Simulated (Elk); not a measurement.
MgS (Niningerite):

```
CELL_PARAMETERS angstrom
0.00000 2.60165 2.60165
2.60165 0.00000 2.60165
2.60165 2.60165 0.00000
ATOMIC_POSITIONS crystal
S 0.50000 0.50000 0.50000
Mg 0.00000 0.00000 0.00000
```

Base run:

```yaml
Program: Elk 11.2.3 (patched build)
Functional: TB-mBJ
Potentials_or_basis: APW+lo
rgkmax: 8
k_mesh: 9 × 9 × 9
Occupations: fermi-dirac, width 0.05 eV
Spin: no spin polarisation
```

Its results: band gap on the k mesh 4.13 eV, indirect (least direct gap 5.22 eV).

The run is repeated on the same cell with these changes: functional from TB-mBJ to LDA. What comes out?

Band gap on the k mesh 2.69 eV, indirect (least direct gap 3.48 eV).

Caveats: the mesh misses the band edges, which the band path finds closer together; this is a model potential without an energy functional, so only levels have meaning (some runs).

Not every run made on this cell is shown here.

Wall times with 2 atoms in the input: LDA band structure, 8.1 s; TB-mBJ band structure, 33 s. They ran on 2 threads of Intel Xeon Platinum 8581C (Emerald Rapids). Launch command: `OMP_NUM_THREADS=2 elk`. Each time covers all that its run computed. The hosts were shared with other jobs.
